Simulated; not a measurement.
**The polar optical mode of CsI at 14 GPa, worked through**

Level of theory: DFT PBEsol, scalar-relativistic, plane waves, PAW. Cutoff 420 eV, 6×6×6 k-points (Γ-centred), fixed occupations. No spin polarisation. Phonons by linear response, acoustic sum rule imposed.

The cell, relaxed at 14 GPa:
```yaml
crystal:
  lattice:
    - [0.00000, 3.30186, 3.30186]
    - [3.30186, 0.00000, 3.30186]
    - [3.30186, 3.30186, 0.00000]
  atoms:
    - { symbol: Cs, position: [0.00000, 0.00000, 0.00000] }
    - { symbol: I, position: [0.50000, 0.50000, 0.50000] }
```

Spin–orbit coupling is left out, which matters for heavy elements. Other phases may be more stable at this pressure.

Linear response gives ν_TO = 139.5 cm⁻¹, Born charges ±1.206 e (positive on Cs) and ε∞ = 4.049. The primitive cell holds 71.995 Å³, and the masses are 132.905 and 126.904 amu.

**Question.** Find ν_LO and the static dielectric constant.

**Answer.** The long-wave field adds a restoring force: ω_LO² − ω_TO² = Z*²e²/(ε_vac ε∞ μV). In these units ν_LO² − ν_TO² = 4.92064×10⁷ Z*²/(μ V ε∞) cm⁻², with μ = m₁m₂/(m₁ + m₂) = 64.918 amu: 3779 cm⁻². So ν_LO = √(139.5² + 3779) = 152.5 cm⁻¹, and the run gives 152.5. Lyddane–Sachs–Teller then gives ε0 = ε∞ (ν_LO/ν_TO)² = 4.83, against 4.83 in the run (it forms both from the same three quantities, so the match checks the arithmetic only). Between ν_TO and ν_LO the dielectric function is negative and an undamped crystal reflects fully: a reststrahlen band from 65.6 to 71.7 μm.

**Question.** What do the Clausius–Mossotti polarisability and the Szigeti charge come to?

**Answer.** With the Lorentz local field, α = (3V/4π)(ε∞ − 1)/(ε∞ + 2) = 8.66 Å³ for the pair, and e_S = 3Z*/(ε∞ + 2) = 0.60 e. The Born charge includes the electrons' response to the dipole's own local field, and e_S takes that enhancement out. The Lorentz field assumes point-like polarisable ions, a poor picture once ε∞ is this large, since the electron clouds then overlap or are shared, so both numbers are formal here.

**Question.** How strongly does a slow electron couple to the LO mode?

**Answer.** For one isotropic parabolic band, Fröhlich's constant is α_F = (1/ε∞ − 1/ε0) √(m* Ry/ħω_LO), with Ry = 13.606 eV, ħω_LO = 18.9 meV and m* in free-electron masses: α_F = 0.0401 × 26.83 × √m* = 1.08 √m*. The band mass isn't part of this run; for m* = 0.1, 0.3 and 1 it gives 0.34, 0.59, 1.08. In weak coupling the polaron lies α_F ħω_LO below the band edge (11 meV at m* = 0.3) with a mass m*(1 + α_F/6); past α_F of about 5 or 6 that expansion fails. A semilocal functional's ε∞ tends to be too large, which taken alone lowers α_F.

This rock-salt form isn't the usual stable structure of the compound at low pressure.

The PBEsol phonon run behind this needed 45 s of wall time on one thread (processor not recorded). The program was a development build.
